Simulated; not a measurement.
A plane-wave DFT run (scalar-relativistic PAW potentials unless the input names others): input and command.

```yaml
crystal:
  lattice:
    - [0.0, 3.4791226785, 3.4791226785]
    - [3.4791226785, 0.0, 3.4791226785]
    - [3.4791226785, 3.4791226785, 0.0]
  atoms:
    - { symbol: Mg, position: [0.0, 0.0, 0.0] }
    - { symbol: Mg, position: [0.25, 0.25, 0.25] }
    - { symbol: Cu, position: [0.625, 0.625, 0.625] }
    - { symbol: Cu, position: [0.125, 0.625, 0.625] }
    - { symbol: Cu, position: [0.625, 0.625, 0.125] }
    - { symbol: Cu, position: [0.625, 0.125, 0.625] }
basis:
  ecutwfc: 500
kpoints:
  mp_grid: { grid: [7, 7, 7] }
hamiltonian:
  xc: r2scan
scf:
  occupations: { method: gaussian, width: 0.1 }
  lower_state_search: light
output:
  forces: true
  eigenvalues: true
  stress: true
```

```bash
dft run input.yaml --threads 1 --pin off --max-ram 2560MiB --backend cpu --events-out ev --progress --plain --runs-dir out
```

Abridged log:
```
Basis set: ecut = 500 eV, 2109 PW (Γ), exchange–correlation on 144×144×144 points (64 copies of the dense FFT grid, shifted against one another)
Bands: 58, of which v1, the nominal top of the filled ones, is band 48 counted from 1 (47 counted from 0)
Symmetry: 48 space group operations
k-points: 20 of 343
SCF iter   1: F=—  HF=-30378.608011 eV  |F-HF|=—  |Δ(HF+E_count)|=         —  Δρ=3.67e-2  dr2=7.27e-1  dr2_τ=6.08e-3  ethr=1.77e-3  ⟨swp⟩=5.5  Hψ=3887  notcnv=0  defer=33
SCF iter   2: F=—  HF=-30378.584564 eV  |F-HF|=—  |Δ(HF+E_count)|=   2.34e-2  Δρ=1.85e-2  dr2=1.24e-1  dr2_τ=5.51e-3  ethr=7.57e-4  ⟨swp⟩=2.0  Hψ=1921  notcnv=0  defer=72
SCF iter   3: F=—  HF=-30378.520997 eV  |F-HF|=—  |Δ(HF+E_count)|=   6.36e-2  Δρ=8.33e-3  dr2=6.06e-2  dr2_τ=1.95e-4  ethr=1.29e-4  ⟨swp⟩=2.0  Hψ=2125  notcnv=0  defer=72
SCF iter   4: F=—  HF=-30378.508043 eV  |F-HF|=—  |Δ(HF+E_count)|=   1.30e-2  Δρ=1.50e-3  dr2=5.01e-3  dr2_τ=2.68e-5  ethr=6.31e-5  ⟨swp⟩=1.1  Hψ=1329  notcnv=0  defer=72
SCF iter   5: F=—  HF=-30378.508511 eV  |F-HF|=—  |Δ(HF+E_count)|=   4.68e-4  Δρ=8.80e-4  dr2=1.13e-3  dr2_τ=5.52e-6  ethr=5.22e-6  ⟨swp⟩=2.0  Hψ=1549  notcnv=0  defer=72
SCF iter   6: F=—  HF=-30378.508414 eV  |F-HF|=—  |Δ(HF+E_count)|=   9.74e-5  Δρ=6.03e-4  dr2=4.21e-4  dr2_τ=7.20e-7  ethr=1.18e-6  ⟨swp⟩=2.0  Hψ=1555  notcnv=0  defer=72
SCF iter   7: F=—  HF=-30378.508361 eV  |F-HF|=—  |Δ(HF+E_count)|=   5.33e-5  Δρ=7.25e-5  dr2=6.47e-6  dr2_τ=5.36e-8  ethr=4.38e-7  ⟨swp⟩=2.0  Hψ=1565  notcnv=0  defer=72
SCF iter   8: F=—  HF=-30378.508352 eV  |F-HF|=—  |Δ(HF+E_count)|=   8.62e-6  Δρ=1.94e-5  dr2=3.40e-7  dr2_τ=5.43e-9  ethr=6.74e-9  ⟨swp⟩=2.0  Hψ=1972  notcnv=0  defer=72
SCF iter   9: F=-30378.508352 eV  HF=-30378.508352 eV  |F-HF|=1.83e-9  |Δ(HF+E_count)|=   7.28e-9  Δρ=3.47e-6  dr2=1.46e-8  dr2_τ=1.90e-10  ethr=1.04e-10  ⟨swp⟩=8.9  Hψ=5040  notcnv=0
SCF 1 converged in 9 iterations: F = -30378.508352 eV  dr2 = 1.46e-8
SCF converged after 9 iterations
Free energy (F): -30378.508352 eV
Harris-Foulkes:  -30378.508352 eV  (|F-HF|=1.83e-9)
Internal energy: -30378.490641 eV  (E = F + TS)
E sigma→0 (E₀):  -30378.499496 eV
Entropy (-TS):   -0.017712 eV (-2.952 meV/atom)
Fermi energy:    12.483852 eV
--- Forces (eV/Å), atoms counted from 1 ---
  atom   1  Mg     0.00000000     0.00000000     0.00000000
  atom   2  Mg     0.00000000     0.00000000     0.00000000
  atom   3  Cu     0.00000000     0.00000000     0.00000000
  atom   4  Cu     0.00000000     0.00000000     0.00000000
  atom   5  Cu     0.00000000     0.00000000     0.00000000
  atom   6  Cu     0.00000000     0.00000000     0.00000000
--- Stress (GPa, compression-positive) ---
        0.193421       0.000000       0.000000
        0.000000       0.193421       0.000000
        0.000000       0.000000       0.193421
  P = ⅓ Tr σ = 0.1934 GPa (1.934 kbar)
```

Apart from outputs and empty bands, the input differs from a reference run on usual settings in kpoints.mp_grid.grid: [10, 10, 10] → [7, 7, 7]; scf.lower_state_search: not typed → "light". The reference, at the same geometry, gave pressure 0.03 GPa, largest force 0.000 eV/Å, no gap on the mesh. This run converged in 9 SCF iterations with an energy at zero smearing 5.76 meV/atom above the reference's, pressure 0.19 GPa, largest force 0.000 eV/Å, no gap on the mesh. Its k mesh is looser than usual, and the result moved.

The run took 14 s on 1 thread of Arm Neoverse V2 (shared host), peak memory 0.65 GiB.